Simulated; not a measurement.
MnPt3: equation of state with PBEsol

Crystal: MnPt3.

```
CELL_PARAMETERS angstrom
3.90000 0.00000 0.00000
0.00000 3.90000 0.00000
0.00000 0.00000 3.90000
ATOMIC_POSITIONS crystal
Pt 0.50000 0.50000 0.00000
Pt 0.50000 0.00000 0.50000
Pt 0.00000 0.50000 0.50000
Mn 0.00000 0.00000 0.00000
```

| Property | Result |
| --- | --- |
| Program | unnamed code |
| Task | equation of state |
| Functional | PBEsol |
| Potentials or basis | all-electron LAPW, scalar-relativistic |
| Basis error allowed | 0.001 eV/atom |
| k mesh | 7 × 7 × 7 |
| Occupations | fermi-dirac, width 0.05 eV |
| Spin | collinear spin, ferromagnetic start |
| Starting moments | [0.0, 0.0, 0.0, 4.0] μB |

```yaml
Equilibrium_volume: 14.53 Å³/atom
Bulk_modulus: 253 GPa
Pressure_derivative_of_the_bulk_modulus: 5.2
```

Energy against volume, from the lowest point:
```tsv
volume (Å³/atom)	energy (meV/atom)
13.940	20.56
14.237	4.87
14.533	0.00
14.830	4.67
15.126	17.75
15.423	38.22
15.720	65.18
```

All runs of the series together: 2.9 min on 4 threads of Arm Neoverse V2, with other jobs on the host.

The run has no spin-orbit coupling, so splittings on Pt are missing.
